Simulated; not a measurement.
What moves the field gradients of Sr3V2O8?

Cell of run 1: an entry of the Crystallography Open Database (COD).

```
Sr V O
1.0
     2.81070    1.62276    6.69990
    -2.81070    1.62276    6.69990
     0.00000   -3.24552    6.69990
Sr V O
3 2 8
Direct
  0.00000 0.00000 0.00000
  0.79750 0.79750 0.79750
  0.20250 0.20250 0.20250
  0.59450 0.59450 0.59450
  0.40550 0.40550 0.40550
  0.67490 0.67490 0.67490
  0.32510 0.32510 0.32510
  0.72740 0.24510 0.72740
  0.72740 0.72740 0.24510
  0.24510 0.72740 0.72740
  0.27260 0.75490 0.27260
  0.75490 0.27260 0.27260
  0.27260 0.27260 0.75490
```

Atom numbers follow the list; atoms alike are taken as one site, whose name carries the number of the first.

Relaxed positions (PBE, cell held):

```
CELL_PARAMETERS angstrom
2.81070 1.62276 6.69990
-2.81070 1.62276 6.69990
0.00000 -3.24552 6.69990
ATOMIC_POSITIONS crystal
Sr 0.00000 0.00000 0.00000
Sr 0.79812 0.79812 0.79812
Sr 0.20188 0.20188 0.20188
V 0.59399 0.59399 0.59399
V 0.40601 0.40601 0.40601
O 0.67854 0.67854 0.67854
O 0.32146 0.32146 0.32146
O 0.73169 0.23217 0.73169
O 0.73169 0.73169 0.23217
O 0.23217 0.73169 0.73169
O 0.26831 0.76783 0.26831
O 0.76783 0.26831 0.26831
O 0.26831 0.26831 0.76783
```

All runs are DFT with the program (plane waves and PAW, scalar-relativistic unless spin–orbit coupling is named, Γ-centred meshes, Fermi–Dirac smearing where given) in this cell.

Run 1: PBE, atoms as given; 420 eV, 5×5×5 k-points, smearing 0.02 eV.
Run 2: PBE, atoms relaxed; 420 eV, 5×5×5 k-points, smearing 0.02 eV.
Run 3: r2SCAN, at the relaxed atoms; 500 eV, 5×5×5 k-points, smearing 0.02 eV.
Run 4: PBEsol, at the relaxed atoms; 420 eV, 5×5×5 k-points, smearing 0.02 eV.

```csv
run,Sr1 V_zz (η),Sr2 V_zz (η),O8 V_zz (η)
1,-11.25 (0.00),-8.16 (0.00),-1.87 (0.31)
2,-11.92 (0.00),-10.06 (0.00),-1.83 (0.17)
3,?,?,?
4,-11.58 (0.00),-9.94 (0.00),-1.76 (0.01)
```

V_zz in 10²¹ V/m²; 3 of the 5 sets of like atoms are followed.

(1) Estimate the row of run 3.

## Answers

(1) Sr1: -12.32 (0.00); Sr2: -10.39 (0.00); O8: -1.97 (0.34). It lies nearest to run 2, from whose tensors on these sites it differs by 0.40 at most (largest principal value of the difference, on Sr1). Taken one at a time, the positions of the atoms (as given or relaxed) move the tensors on these sites by up to 1.89 (largest principal value of the change, on Sr2), the functional (between the two that differ most) by 0.73 (Sr1). On O8 V_xx and V_yy change places between runs (or their axes turn by over 50°), so η hides a larger change.

Without spin–orbit coupling (the program notes it for Sr) the gradients can shift by some per cent, and by up to a factor of two, as the program warns. The database entry as given showed forces above 3 eV/Å or a pressure above 30 GPa, though relaxing it moves no atom far. In runs 1, 3 the atoms aren't at the calculated equilibrium (largest force 4.1, 0.37 eV/Å). The cell isn't the equilibrium one in run 1 (calculated pressure 12 GPa), and the entry's cell may itself be off.

Cost: 4 timed runs behind this (inputs of 13 atoms) took 22 to 94 s of wall time each, on one thread of Intel Xeon Platinum 8259CL (Skylake/Cascade Lake). Launch command: `dft run input.yaml --threads 1 --pin off --max-ram 2560MiB --backend cpu --events-out ev --progress --plain --runs-dir out`. The hosts were shared, so the times are rough. The program was a development build.
